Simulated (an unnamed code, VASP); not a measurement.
# Al35N36 (V_Al): VASP beside the unnamed code

One calculation is typed for both programs; each brings its own data sets. How far apart do they land? The cell is taken from a series of runs on this material, whose earlier steps may have relaxed, scaled, displaced or heated it; both programs get it as it stands.

Calculated with the unnamed code; plane waves, with VASP 6.6.1 beside it; r2SCAN.

### 1. The structure

The cell holds 71 atoms: 35 Al and 36 N. Cell: a = 9.320 Å, b = 9.320 Å, c = 9.956 Å, α = 90.0°, β = 90.0°, γ = 120.0°. It derives from AlN (AlN (P6_3mc)). Nearest the centre at fractional (0.444, 0.556, 0.500): N52 at 2.05 Å, N55 at 2.06 Å, N56 at 2.09 Å, N40 at 2.10 Å, Al18 at 3.06 Å, Al22 at 3.06 Å, Al7 at 3.07 Å, Al17 at 3.07 Å.

Coordinates:

```xyz
71
Lattice="9.3196 0.0000 0.0000 -4.6598 8.0710 0.0000 0.0000 0.0000 9.9565" Properties=species:S:1:pos:R:3 pbc="T T T"
Al    1.5512    0.8959    2.4817
Al    0.0088    1.7623    4.9921
Al    1.5513    0.8923    7.4728
Al   -0.0040    1.7871    9.9473
Al    0.0084    3.5915    2.4471
Al   -1.5747    4.5116    4.9983
Al   -0.0155    3.5761    7.4471
Al   -1.5604    4.4821    9.9471
Al   -1.5559    6.2745    2.4806
Al   -3.1122    7.1730    4.9761
Al   -1.5596    6.2767    7.4750
Al   -3.1105    7.1719    0.0022
Al    4.6534    0.8932    2.4871
Al    3.0873    1.7777    4.9927
Al    4.6592    0.8959    7.4671
Al    3.1048    1.7895    9.9497
Al    3.0919    3.5914    2.4705
Al    3.1179    3.5758    7.4444
Al    1.5527    4.4806    9.9144
Al    1.5499    6.2625    2.4482
Al   -0.0377    7.1713    4.9981
Al    1.5509    6.2893    7.4481
Al   -0.0059    7.1747    9.9478
Al    7.7660    0.8923    2.4881
Al    6.2119    1.7893    4.9715
Al    7.7610    0.8949    7.4660
Al    6.2100    1.7906    0.0016
Al    6.2092    3.5872    2.4868
Al    4.6597    4.5017    4.9923
Al    6.2096    3.5811    7.4672
Al    4.6588    4.4808    9.9500
Al    4.6558    6.2734    2.4821
Al    3.1330    7.1739    4.9923
Al    4.6588    6.2744    7.4727
Al    3.1061    7.1742    9.9478
N     1.5484    0.8879    4.3818
N     0.0007    1.7865    1.8844
N     1.5481    0.8927    9.3636
N    -0.0005    1.7810    6.8774
N    -0.1741    3.4917    4.3162
N    -1.5565    4.4833    1.8838
N    -0.0139    3.5806    9.3591
N    -1.5607    4.4856    6.8801
N    -1.5679    6.2813    4.3820
N    -3.1078    7.1706    1.8970
N    -1.5618    6.2779    9.3640
N    -3.1079    7.1705    6.8735
N     4.6511    0.8898    4.3862
N     3.1038    1.7875    1.8862
N     4.6566    0.8971    9.3607
N     3.1059    1.7789    6.8788
N     3.2408    3.5049    4.3334
N     1.5530    4.4801    1.8706
N     3.1114    3.5800    9.3576
N     1.5534    4.4788    7.0372
N     1.5451    6.4678    4.3168
N    -0.0063    7.1710    1.8837
N     1.5480    6.2876    9.3592
N    -0.0091    7.1730    6.8802
N     7.7686    0.8902    4.3865
N     6.2126    1.7891    1.9005
N     7.7591    0.8966    9.3596
N     6.2128    1.7891    6.8704
N     6.2105    3.5913    4.3859
N     4.6605    4.4832    1.8865
N     6.2078    3.5827    9.3610
N     4.6683    4.4846    6.8787
N     4.6614    6.2793    4.3821
N     3.1104    7.1709    1.8841
N     4.6569    6.2770    9.3635
N     3.1131    7.1734    6.8779
```

### 2. The unnamed code: single point, r2SCAN

The unnamed code runs on its PAW soft_1 files.

With cell and atoms fixed, the geometry can't cause a difference; cores, projectors, grids and the points listed under the comparison can.

File input.yaml:

```yaml
crystal:
  checkpoint: "../q0_M3.relax.run"
  host: checkpoint
basis:
  ecutwfc: 500
  xc_grid: 2
hamiltonian:
  xc: r2scan
  pseudopotentials: { kind: paw, paw: { folder: soft_1 } }
kpoints:
  mp_grid: { grid: [2, 2, 2], shift: [0.5, 0.5, 0.5] }
magnetization:
  spin_polarized: true
  initial_magnetization: 3
  spin_locking: { lock_magnetization: hard }
scf:
  occupations: { method: fermi_dirac, width: 0.01 }
  max_iter: 100
output:
  forces: true
  eigenvalues: true
  charged_corrections:
    epsilon: [4.49, 4.49, 4.72]
    static_epsilon: [8.15, 8.15, 9.65]
    defect_position: [0.444444, 0.555556, 0.499602]
  eigenstates: { localisation: true }
  populations: true
  efg: {}
checkpoint:
  read: "../q0_M3.relax.run"
  write: "../q0_M3.point.run"
  compress: false
  write_wavefunctions: false
  write_every: 100000
```

Launch:

```console
dft run input.yaml --threads 4 --pin off --max-ram 15073MiB --backend cpu --events-out ev --progress --plain --runs-dir out
```

Numbers of over 12 decimals in the logs are rounded to 6 here.

The log of the run:

```text
Warning: This run holds its total moment fixed (magnetization.spin_locking.lock_magnetization: hard) and mixes its density by anderson or broyden (scf.mixing.algorithm, typed or taken by auto). Slabs with a fixed moment have converged under broyden above another state at the same moment, at the default mixing steps and at smaller ones, and under scf.lower_state_search: standard, light or off a state that such a mixer [...]
crystal.checkpoint: the structure is that of <dir>, a `relax` run, at its step 7: its result, under r2scan at a charge of 0 e; 71 atoms read, 0 with a starting moment; crystal.structure_sha256 for this input is
Engine: dft, aarch64-unknown-linux-gnu
Pseudopotentials: kind: paw
Pseudopotential: Al, paw, valence charge 3, recommended cutoff 500 eV (meta_gga), soft_1/Al.paw
Pseudopotential: N, paw, valence charge 5, recommended cutoff 500 eV (meta_gga), soft_1/N.paw
Functional definition: r2SCAN
  parameter k0 = 0.174
  parameter k1 = 0.065
  parameter a1 = 4.9479
  exchange = r2scan_x(k0 = k0, k1 = k1, a1 = a1)
  correlation = r2scan_c
Crystal: 71 atoms, lattice volume = 748.907 Å³
Basis set: ecut = 500 eV, 18913 PW (Γ), exchange–correlation on 144×144×150 points (8 copies of the dense FFT grid, shifted against one another)
Bands: 215, of which v1, the nominal top of the filled ones, is band 143 counted from 1 (142 counted from 0)
Symmetry: 1 space group operations
Space group: P1 (ITA 1), of the structure as read, at distance tolerance 9.1e-5 Å
Magnetic group: BNS 1.1 (UNI 1), of the structure as read, at distance tolerance 9.1e-5 Å
k-points: 4 of 8 (time reversal used)
Non-local potential: Al, projectors of the file, l = 0: 2, l = 1: 2, l = 2: 1
Non-local potential: N, projectors of the file, l = 0: 2, l = 1: 2, l = 2: 1
PAW form: soft (Blöchl's): semilocal exchange-correlation on the pseudo side does not see the compensation charge
PAW frozen core: Al, regenerated for the run's functional (the file was generated under x = pbe(κ = 0.804, μ = 0.219515), c = pbe(β = 0.066725))
PAW frozen core: N, regenerated for the run's functional (the file was generated under x = pbe(κ = 0.804, μ = 0.219515), c = pbe(β = 0.066725))
PAW one-centre angular grid: Al, 302 points (default); XC on 160 Gauss nodes
PAW one-centre angular grid: N, 302 points (default); XC on 160 Gauss nodes
Initial density: read from a saved state, or passed on in memory by an earlier SCF of this step, an earlier step, the calling program or the single point that the run made first
Stability of the state it starts from, as read at its close in the collinear treatment: not read, because the mixer in use, unlike msr1, does not test its closes by its own steps (another_mixer); its run was given moments
Starting moments: Σ|m| = 3 μB on 71 of 71 sites; this step starts from the density that it was given
Initial wavefunctions: pseudopotential atomic-orbital guess — the wavefunctions supplied were not used: k-point sampling differs
Functional: x = r2scan, c = r2scan; τ floored in thin density (d = 2e-4 eV/Å³)
iter 1 solved again at ethr=8.88e-6 eV; its pass at ethr=3.10e-3 eV (dr2=2.53e-2 eV) is discarded
SCF iter   1: F=—  HF=-32875.523678 eV  |F-HF|=—  |Δ(HF+E_count)|=         —  Δρ=1.29e-3 (↑7.34e-4 ↓1.29e-3)  dr2=2.31e-2  dr2_τ=3.65e-4  dr2_m=1.99e-3  M=3.000 μB ∫|m|=3.343 μB  β_m=1.20  ethr=8.88e-6  ⟨swp⟩=9.1  Hψ=12704  notcnv=0
preconditioner: auto → Resta (q_TF=auto, 2.323 Å⁻¹)  ε∞=3.7  [insulator: Δε(μ)=0.811 eV  Ē_g=14.023 eV  σ=0.010 eV  W_gap=1.00  n_scr=144 (ndim 8)  ℏωp=22.9 eV  f_vac=0.000  D(μ)=0.00/eV (n_scr^D=0)  ε∞_Penn≈3.7]
spin=Collinear: Resta preconditioning applied to the charge; magnetization (m = ρ↑ − ρ↓) channel mixes plain (no charge-response kernel on spin).
SCF iter   2: F=—  HF=-32875.526503 eV  |F-HF|=—  |Δ(HF+E_count)|=   2.82e-3  Δρ=8.85e-4 (↑5.92e-4 ↓8.85e-4)  dr2=1.76e-2  dr2_τ=5.70e-5  dr2_m=3.25e-4  M=3.000 μB ∫|m|=3.344 μB  β_m=1.20  ethr=8.12e-6  ⟨swp⟩=3.1  Hψ=3325  notcnv=0  κ⁻¹=1.0e0(r=1)
SCF iter   3: F=—  HF=-32875.525041 eV  |F-HF|=—  |Δ(HF+E_count)|=   1.46e-3  Δρ=4.86e-4 (↑4.86e-4 ↓4.41e-4)  dr2=5.67e-3  dr2_τ=5.83e-5  dr2_m=1.99e-5  M=3.000 μB ∫|m|=3.346 μB  β_m=1.20  ethr=6.17e-6  ⟨swp⟩=3.0  Hψ=3032  notcnv=0  κ⁻¹=4.2e-1(r=2)
[...]
k-point 1 ↑: bands = [... 139 lower, 6.1196, 6.2456, 6.2773, 6.3136, 6.4242, 12.6580, 12.7070, 12.8239, ... 68 higher]
  k-point 2 ↑: bands = [... 139 lower, 6.1495, 6.1831, 6.2110, 6.3614, 6.4414, 12.2412, 12.5791, 12.8265, ... 68 higher]
  k-point 3 ↓: bands = [... 139 lower, 6.3870, 6.8642, 7.9329, 8.2203, 8.4057, 12.2948, 12.6204, 12.8286, ... 68 higher]
--- Löwdin populations: 71 sites ---
  site symbol       q [e]    m [muB]
     0     Al      1.8630    -0.0002
     1     Al      1.8599    -0.0173
     2      N      6.0744     0.0007
     3      N      6.0671     0.0141
     4     Al      1.8621    -0.0002
     5     Al      1.8652    -0.0003
     6      N      6.0694     0.0021
     7      N      6.0731    -0.0009
     8     Al      1.8588    -0.0156
     9     Al      1.8607    -0.0186
    10      N      5.7886     0.7572
    11      N      6.0671     0.0146
    12     Al      1.8609    -0.0181
    13     Al      1.8649    -0.0003
    14      N      6.0618     0.0354
    15      N      6.0736    -0.0010
    16     Al      1.8620    -0.0002
    17     Al      1.8640    -0.0009
    18      N      6.0751     0.0011
    19      N      6.0691     0.0013
    20     Al      1.8623    -0.0002
    21     Al      1.8625    -0.0002
    22      N      6.0699     0.0022
    23      N      6.0677     0.0003
[...]
63     Al      1.8629    -0.0002
    64     Al      1.8599    -0.0173
    65      N      6.0744     0.0006
    66      N      6.0673     0.0140
    67     Al      1.8621    -0.0002
    68     Al      1.8650    -0.0003
    69      N      6.0693     0.0021
    70      N      6.0732    -0.0009
  spilling = 0.008408 (of n_electrons = 285.000000)
```

Wall time 2.7 min (4 threads of Arm Neoverse V2, shared host); peak memory 4.5 GiB.

### 3. VASP: single point, r2SCAN

The same cell, functional, mesh and smearing now go to VASP, with its own data sets.

Lines of VASP's logs that name or quote its potential files are left out.

File INCAR:

```
SYSTEM = Al35N36
PREC = Accurate
ENCUT = 580
EDIFF = 1E-06
NELM = 200
ISMEAR = -1
SIGMA = 0.01
LREAL = Auto
ALGO = Normal
METAGGA = R2SCAN
LASPH = .TRUE.
NBANDS = 192
ISPIN = 2
MAGMOM = 0 -0 -0 0 -0 -0 -0 0 0 -0 -0 -0 -0 -0 -0 0 -0 -0 -0 -0 -0 -0 0 -0 -0 -0 -0 -0 -0 -0 0 0 -0 -0 0 0 0.01 0 -0 0.51 0.01 0.03 -0 0 0 0 0 0.06 0.01 0 -0 0.46 0.01 0.03 0.42 0.51 0.01 0.03 -0 0.05 -0 0 -0 0.06 0.01 0 -0 0 0.01 0 -0
LORBIT = 11
LWAVE = .FALSE.
LCHARG = .FALSE.
ISIF = 2
ISYM = 0
NUPDOWN = 3
GGA_COMPAT = .FALSE.
LMIXTAU = .TRUE.
KPAR = 4
```

File POSCAR:

```
Al35N36
1.0
    9.3195655359      0.0000000860      0.0000000000
   -4.6597828424      8.0709804634      0.0000000000
    0.0000000000      0.0000000000      9.9564777190
Al N
35 36
Direct
    0.2219428841      0.1109997792      0.2492523076
    0.1101151801      0.2183485850      0.5013927377
    0.2217312463      0.1105513012      0.7505418830
    0.1102802599      0.2214217889      0.9990811234
    0.2233931701      0.4449847644      0.2457805598
    0.1105354644      0.5589944249      0.5020112418
    0.2198772180      0.4430812949      0.7479701218
    0.1102319385      0.5553365090      0.9990588634
    0.2217556074      0.7774189970      0.2491487843
    0.1104300051      0.8887383625      0.4997880483
    0.2215009053      0.7776923670      0.7507697338
    0.1105455248      0.8886061737      0.0002205439
    0.5546538663      0.1106717519      0.2497934626
    0.4413956607      0.2202545097      0.5014541071
    0.5554349214      0.1109994846      0.7499761018
    0.4440146882      0.2217224063      0.9993237883
    0.5542486013      0.4449763142      0.2481286938
    0.5560814621      0.4430487156      0.7476969161
    0.4441810857      0.5551550710      0.9957770090
    0.5542663607      0.7759295889      0.2458893818
    0.4402195281      0.8885300028      0.5019917325
    0.5560383477      0.7792494589      0.7480669250
    0.4438427265      0.8889488467      0.9991321274
    0.8885758543      0.1105562803      0.2499017120
    0.7773905409      0.2216981988      0.4993275571
    0.8882052514      0.1108737706      0.7498660715
    0.7772720420      0.2218589264      0.0001655212
    0.8884827962      0.4444577231      0.2497704950
    0.7788717838      0.5577644611      0.5014100030
    0.8881457851      0.4437067038      0.7499843866
    0.7774803140      0.5551787375      0.9993511930
    0.8882060092      0.7772728698      0.2492936355
    0.7805917189      0.8888449373      0.5014079103
    0.8885911246      0.7774025513      0.7505344255
    0.7777355836      0.8888891702      0.9991259209
    0.2211493207      0.1100106548      0.4400974483
    0.1107470705      0.2213433784      0.1892662067
    0.2214159900      0.1106022475      0.9404574420
    0.1102817389      0.2206617525      0.6907496083
    0.1976337457      0.4326206115      0.4335078902
    0.1107271171      0.5554848721      0.1891999849
    0.2203265114      0.4436380085      0.9400028120
    0.1104231120      0.5557745206      0.6910193512
    0.2208910448      0.7782631286      0.4401192396
    0.1107543649      0.8884404936      0.1905309619
    0.2213335153      0.7778409098      0.9404952628
    0.1107275602      0.8884236834      0.6903575106
    0.5541912656      0.1102464424      0.4405376264
    0.4437764076      0.2214691639      0.1894404556
    0.5552337456      0.1111494939      0.9401665057
    0.4434685914      0.2204086140      0.6908895725
    0.5648688025      0.4342591225      0.4352327257
    0.4441851318      0.5550931041      0.1878798669
    0.5556425579      0.4435698327      0.9398502544
    0.4441465011      0.5549310775      0.7067990722
    0.5664725173      0.8013694091      0.4335683764
    0.4435682843      0.8884926904      0.1891945233
    0.5556235069      0.7790415960      0.9400160756
    0.4433975710      0.8887443883      0.6910228852
    0.8887264578      0.1102956176      0.4405684776
    0.7774541473      0.2216686058      0.1908764620
    0.8880995534      0.1110857737      0.9400500537
    0.7774714873      0.2216665476      0.6900476182
    0.8888778592      0.4449647436      0.4405071841
    0.7778160936      0.5554696746      0.1894728959
    0.8880534665      0.4438928297      0.9401871389
    0.7787387920      0.5556432120      0.6908733843
    0.8891763609      0.7780099919      0.4401257753
    0.7779921807      0.8884839362      0.1892314133
    0.8885493814      0.7777255664      0.9404458827
    0.7784274993      0.8887856329      0.6907917722
```

File KPOINTS:

```
Points of the shifted mesh
8
Reciprocal
 0.2500000000  0.2500000000  0.2500000000 1
 0.2500000000  0.2500000000  0.7500000000 1
 0.2500000000  0.7500000000  0.2500000000 1
 0.2500000000  0.7500000000  0.7500000000 1
 0.7500000000  0.2500000000  0.2500000000 1
 0.7500000000  0.2500000000  0.7500000000 1
 0.7500000000  0.7500000000  0.2500000000 1
 0.7500000000  0.7500000000  0.7500000000 1
```

The projector-augmented-wave data sets are Al and N (PBE family, release 64).

Launch:

```console
mpirun -np 8 vasp_std
```

The log of the run:

```text
[banner, memory and clock lines left out]
running    8 mpi-ranks, on    1 nodes
[...]
|                                                                             |
|           W    W    AA    RRRRR   N    N  II  N    N   GGGG   !!!           |
|           W    W   A  A   R    R  NN   N  II  NN   N  G    G  !!!           |
|           W    W  A    A  R    R  N N  N  II  N N  N  G       !!!           |
|           W WW W  AAAAAA  RRRRR   N  N N  II  N  N N  G  GGG   !            |
|           WW  WW  A    A  R   R   N   NN  II  N   NN  G    G                |
|           W    W  A    A  R    R  N    N  II  N    N   GGGG   !!!           |
|                                                                             |
|     For optimal performance we recommend to set                             |
|       NCORE = 2 up to number-of-cores-per-socket                            |
|     NCORE specifies how many cores store one orbital (NPAR=cpu/NCORE).      |
|     This setting can greatly improve the performance of VASP for DFT.       |
[...]
|                                                                             |
|     You enforced a specific xc type in the INCAR file but a different       |
|     [... a line on the potential file left out ...]
|     I HOPE YOU KNOW WHAT YOU ARE DOING!                                     |
|                                                                             |

 LDA part: xc-table for (None), standard interpolation
 POSCAR, INCAR and KPOINTS ok, starting setup
[...]
entering main loop
       N       E                     dE             d eps       ncg     rms          rms(c)
DAV:   1     0.117008141136E+04    0.11701E+04   -0.14643E+05  6144   0.152E+03
DAV:   2    -0.677591526787E+03   -0.18477E+04   -0.17728E+04  7704   0.303E+02
DAV:   3    -0.824596376910E+03   -0.14700E+03   -0.14561E+03  7400   0.922E+01
DAV:   4    -0.827101003961E+03   -0.25046E+01   -0.24950E+01  7280   0.126E+01
[...]
DAV:  20    -0.675942308275E+03   -0.57427E-04   -0.31433E-05  6688   0.164E-02    0.110E-02
DAV:  21    -0.675942314578E+03   -0.63029E-05   -0.68624E-06  6904   0.707E-03    0.109E-02
DAV:  22    -0.675942314438E+03    0.13988E-06   -0.10060E-06  3840   0.296E-03
   1 F= -.67594231E+03 E0= -.67594231E+03  d E =-.503825E-11  mag=     3.0000
```

OUTCAR, selected parts (step 3):

```text
  FREE ENERGIE OF THE ION-ELECTRON SYSTEM (eV)
  ---------------------------------------------------
  free  energy   TOTEN  =      -675.9423144380 eV

  energy  without entropy=     -675.9423144380  energy(sigma->0) =     -675.94231444

 magnetization (x)
# of ion       s       p       d       tot
------------------------------------------
    1       -0.000  -0.000   0.000  -0.000
    2       -0.002  -0.003   0.000  -0.005
    3       -0.000  -0.000   0.000  -0.000
    4        0.000   0.001   0.000   0.001
    5       -0.002  -0.003   0.000  -0.006
    6       -0.002  -0.003   0.000  -0.005
    7       -0.002  -0.003   0.000  -0.006
    8        0.000   0.001   0.000   0.001
    9       -0.000  -0.000   0.000  -0.000
   10       -0.000   0.000   0.000  -0.000
   11       -0.000  -0.000   0.000  -0.000
   12       -0.000  -0.000   0.000  -0.000
   13       -0.000  -0.000   0.000  -0.000
[...]
--------------------------------------------------
tot          0.075   2.007   0.000   2.082
```

The gap is read on the k-mesh alone, so it is an upper bound where the band edges lie off the mesh. The PAW data sets were made with PBE, which is usual practice but a small mismatch for other functionals.

### 4. Differences

Known differences besides the potentials themselves: VASP starts from the moments at which the unnamed code ended; VASP keeps PBE cores, the unnamed code makes them for the functional; the cutoff is 500 eV in the unnamed code and 580 eV in VASP (PREC = Accurate, projectors in real space); site moments are counted in spheres of each program's own size. Total energies have different zeros and are not compared.

Both answers:

```csv
quantity,unnamed code,VASP,difference
"total moment, fixed by the input (μB)",3.00,3.00,0.00
moment on N40 (μB),0.51,0.49,+0.02
moment on N56 (μB),0.51,0.49,+0.02
moment on N52 (μB),0.46,0.45,+0.01
moment on N55 (μB),0.42,0.41,+0.01
moment on N48 (μB),0.06,0.05,0.00
moment on N64 (μB),0.06,0.05,0.00
moment on N60 (μB),0.05,0.05,0.00
```

Forces on 10 of the 71 atoms, those with the largest forces and the largest differences (eV/Å; atoms numbered as in POSCAR):

```csv
atom,"unnamed code x, y, z","VASP x, y, z"
Al2,"0.053, 0.133, -0.017","0.051, 0.130, -0.005"
Al6,"0.039, -0.041, -0.076","0.034, -0.042, -0.062"
Al14,"-0.039, -0.050, -0.022","-0.037, -0.058, -0.009"
Al17,"0.018, -0.008, -0.088","0.019, -0.008, -0.092"
Al18,"0.117, -0.064, -0.004","0.120, -0.067, 0.005"
Al21,"0.040, -0.009, -0.068","0.036, -0.005, -0.054"
Al29,"0.028, 0.054, -0.015","0.037, 0.056, -0.002"
Al33,"-0.071, -0.099, -0.009","-0.070, -0.095, 0.001"
N52,"0.091, -0.052, 0.021","0.097, -0.055, 0.023"
N55,"-0.037, 0.032, 0.080","-0.037, 0.031, 0.078"
```

The forces differ by 3.5 meV/Å r.m.s., which is 9.6 % of the r.m.s. force of 0.037 eV/Å (both taken over all components).

### 5. Results

| Quantity | Value |
| --- | --- |
| r.m.s. force difference (single point, r2SCAN) | 3.5 meV/Å |

The r.m.s. force difference is 3.5 meV/Å (single point, r2SCAN), within the 12 meV/Å picked in this series as the mark of a large difference. Such differences can come from data sets, numerical settings and the points named under the comparisons, not from the functional's error against experiment.

[Lines on the potential files, build, host, timing and source positions are cut from VASP's logs without a mark.]

[Logs are printed without paths, hosts, clocks, repeated set-up lines and the standing remarks that a program may print on its own settings, such as how far it seeks lower states.]

[Hosts, paths, dates, database ids (printed as entryN), source tags and the programs' standing remarks are cut or masked in the printed files.]

[VASP runs that did not converge can be left out without a line of their own.]
